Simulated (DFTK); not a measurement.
# TiMo (Cmmm) in DFTK: reference runs

Aim: a first look at TiMo with PBEsol, on the cell as given.

Program: DFTK 0.8.2. These are calculated values, not measurements. Logs are shortened: lines on timing, memory, paths and dates and some standing lists are left out, and cuts for length are marked.

## (1) Starting point

The structure is orthorhombic, space group Cmmm (No. 65). The conventional cell has a = 3.187 Å, b = 4.721 Å, c = 4.251 Å, α = 90.00°, β = 90.00°, γ = 90.00°. Mo (site symmetry mmm) is surrounded by 4 Ti at 2.66 Å and 4 Mo at 2.85 Å. Ti (site symmetry mmm) has 4 Mo at 2.66 Å and 4 Ti at 2.85 Å as nearest neighbours.

The cell comes from a database or a generator and needn't be the stable form of this composition.

## (2) Single point, PBEsol

The input, run.jl:

```julia
using DFTK
using PseudoPotentialData
using Unitful, UnitfulAtomic
using LinearAlgebra, Printf
include("save.jl")
disable_threading()

# lattice vectors are the columns
lattice = austrip(1u"Å") * [      1.593572       1.593572            0.0;
            -2.3604228448   2.3604228448            0.0;
                      0.0            0.0   4.2507215034]
symbols   = [:Mo, :Ti]
positions = [[0.0, 0.0, 0.0],
             [0.5, 0.5, 0.5]]
pseudopotentials = PseudoFamily("dojo.nc.sr.pbesol.v0_4_1.standard.upf")
elements = Dict(s => ElementPsp(s, pseudopotentials) for s in unique(symbols))
atoms    = [elements[s] for s in symbols]

build_model(lattice, positions; symmetries=true) =
    model_DFT(lattice, atoms, positions;
              functionals=PBEsol(),
              temperature=austrip(0.05u"eV"),
              smearing=Smearing.FermiDirac(),
              symmetries)
Ecut  = 42.0  # hartree
kgrid = [10, 10, 6]
tol   = 1e-6
to_GPa = ustrip(uconvert(u"GPa", 1u"hartree/bohr^3"))

model = build_model(lattice, positions)
basis = PlaneWaveBasis(model; Ecut, kgrid)
display(basis)
scfres = self_consistent_field(basis;
                               tol,
                               nbandsalg=AdaptiveBands(model; n_bands_converge=18))
display(scfres.energies)
@printf "Fermi level: %.6f eV\n" ustrip(auconvert(u"eV", something(scfres.εF, NaN)))
forces = compute_forces_cart(scfres)
println("Forces (eV/Å)")
for (s, f) in zip(symbols, forces)
    @printf "%-3s %12.6f %12.6f %12.6f\n" s ustrip.(auconvert.(u"eV/Å", f))...
end
stress = compute_stresses_cart(scfres)
println("Stress (GPa)")
display(round.(stress * to_GPa; digits=4))
println("Levels at the first k-point (eV): ", round.(ustrip.(auconvert.(u"eV", scfres.eigenvalues[1][1:scfres.n_bands_converge])); digits=4))
save_scf!(scfres; forces, stress)
```

Potentials or basis: dojo.nc.sr.pbesol.v0_4_1.standard.upf (PBEsol).

Run with:

```console
$ julia --threads=1 run.jl  # save.jl only writes the numbers to a file and isn't shown; printed stress counts tension as positive; times include loading and compiling
```

What it wrote:

```text
PlaneWaveBasis discretization:

    Ecut                 : 42.0 Ha
    fft_size             : (36, 36, 50), 64800 total points
    kgrid                : MonkhorstPack([10, 10, 6])
    num.   red. kpoints  : 600
    num. irred. kpoints  : 124

    Discretized Model(gga_x_pbe_sol+gga_c_pbe_sol, 3D):
        lattice (in Bohr)    : [3.01141   , 3.01141   , 0         ]
                               [-4.46055  , 4.46055   , 0         ]
                               [0         , 0         , 8.0327    ]
        unit cell volume     : 215.8 Bohr³

        atoms                : MoTi
        pseudopot. family    : PseudoFamily("dojo.nc.sr.pbesol.v0_4_1.standard.upf")

        num. electrons       : 26
        spin polarization    : none
        temperature          : 0.0018375 Ha
        smearing             : DFTK.Smearing.FermiDirac()

        terms                : Kinetic()
                               AtomicLocal()
                               AtomicNonlocal()
                               Ewald(nothing)
                               PspCorrection()
                               Hartree()
                               Xc(gga_x_pbe_sol, gga_c_pbe_sol)
                               Entropy()
n     Energy            log10(ΔE)   log10(Δρ)   Diag   Δtime
---   ---------------   ---------   ---------   ----   ------
  1   -129.3250825791                   -0.55    5.1    28.3s
  2   -129.5678585003       -0.61       -0.91    2.0    14.4s
  3   -129.5812805817       -1.87       -1.36    3.1    18.7s
  4   -129.5832693025       -2.70       -1.88    2.0    13.5s
  5   -129.5833742853       -3.98       -2.47    2.0    13.9s
  6   -129.5833879391       -4.86       -3.06    2.7    16.0s
  7   -129.5833883468       -6.39       -3.51    2.0    14.0s
  8   -129.5833884316       -7.07       -4.26    2.5    14.9s
  9   -129.5833884363       -8.32       -4.80    2.9    16.2s
 10   -129.5833884365       -9.73       -5.13    2.2    15.2s
 11   -129.5833884366      -10.30       -5.84    2.0    14.4s
 12   -129.5833884366      -11.49       -6.30    2.5    16.5s
Energy breakdown (in Ha):
    Kinetic             45.7551435
    AtomicLocal         -87.2490706
    AtomicNonlocal      9.0110834
    Ewald               -102.7018162
    PspCorrection       3.7011003
    Hartree             20.8059280
    Xc                  -18.9050937
    Entropy             -0.0006632

    total               -129.583388436590
Fermi level: 13.317289 eV
Forces (eV/Å)
Mo      0.000000     0.000000     0.000000
Ti      0.000000     0.000000     0.000000
Stress (GPa)
3×3 StaticArraysCore.SMatrix{3, 3, Float64, 9} with indices SOneTo(3)×SOneTo(3):
  6.4714  -0.0     0.0
 -0.0      7.5003  0.0
  0.0      0.0     5.4618
Levels at the first k-point (eV): [-46.9221, -42.7894, -21.2357, -20.7412, -20.5799, -18.9413, -18.9352, -18.8894, 7.0035, 9.5299, 11.5994, 12.8681, 13.3183, 14.4039, 15.6698, 15.7064, 16.0372, 16.2464]
```

Run time: 6.1 min. Hardware: 1 thread of Intel Xeon at 2.70GHz, shared host; peak memory 2.5 GiB.

What came out:

```yaml
Free_energy: -3526.1436 eV
Pressure: -6.5 GPa
Band_gap_on_the_k_mesh: none (metal or under the smearing width)
```
